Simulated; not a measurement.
**Polymorphs of V₂O₃**

Level of theory: DFT PBE, scalar-relativistic, plane waves, PAW. All cells share a 420 eV cutoff and Γ-centred k meshes spaced at most 0.3 Å⁻¹ (0.19 for metals, 2π included).

All energies are static (0 K, no zero-point motion). The comparison covers the computed candidates alone. For metals, differences of a few meV/atom aren't resolved. Compounds of this kind are mostly antiferromagnets with correlated d electrons. The runs began with parallel moments and used no Hubbard U, so such a phase can lie too high, and one that is known to be stable (NiO, say) can come out unstable. Magnetic atoms first started from parallel or listed moments, and other orders weren't tried. The functional can misorder magnetic and non-magnetic phases.

| # | started from | space group | atoms | V (Å³/atom) | ΔE (meV/atom) | gap on mesh (eV) | net m per atom / largest site m (μB) |
| --- | --- | --- | --- | --- | --- | --- | --- |
| 1 | database cell | R-3c (No. 167) | 10 | 9.7 | 0 | 0.00 | 0.45 / 0.85 |
| 2 | database cell | Ia-3 (No. 206) | 40 | 10.4 | 55 | 0.00 | 0.80 / 1.53 |

The lowest structure: Space group R-3c (No. 167), trigonal, a = 4.852 Å, c = 14.313 Å. V has 6 O at 1.97–2.04 Å; O has 4 V at 1.97–2.04 Å. Its energy against the elements is -2.26 eV/atom. Formation energies are uncorrected and refer to the lowest elemental structures computed at the same level (O₂ as a molecule).

```
V O
1.0
     2.42599    1.40064    4.77090
    -2.42599    1.40064    4.77090
     0.00000   -2.80129    4.77090
V O
4 6
Direct
  0.15966 0.15966 0.15966
  0.34034 0.34034 0.34034
  0.84034 0.84034 0.84034
  0.65966 0.65966 0.65966
  0.92557 0.57443 0.25000
  0.07443 0.42557 0.75000
  0.42557 0.75000 0.07443
  0.57443 0.25000 0.92557
  0.25000 0.92557 0.57443
  0.75000 0.07443 0.42557
```

The second: Space group Ia-3 (No. 206), cubic, a = 9.400 Å. V on Wyckoff site d (12 atoms of the primitive cell) has 6 O at 1.97–2.08 Å; V on Wyckoff site b (4 atoms of the primitive cell) is coordinated by 6 O at 2.02 Å; O is coordinated by 4 V at 1.97–2.08 Å.

Cost: 8 of the runs behind this took 4.7 s to 25 min of wall time each (median 1.7 min), on 1 to 4 threads of various AMD EPYC, Arm Neoverse and Intel Xeon processors (where recorded). Among them: PBE relaxation (2 atoms), 87 s on one thread; PBE cell relaxation (5 runs), 8.2 s to 25 min each on 1 to 4 threads. Launch command of the longest: `dft run input.yaml --threads 1 --pin off --max-ram 2560MiB --backend cpu --events-out ev --progress --plain --runs-dir out`. This isn't a like-for-like benchmark. Some hosts were shared with other jobs. The program was a development build.
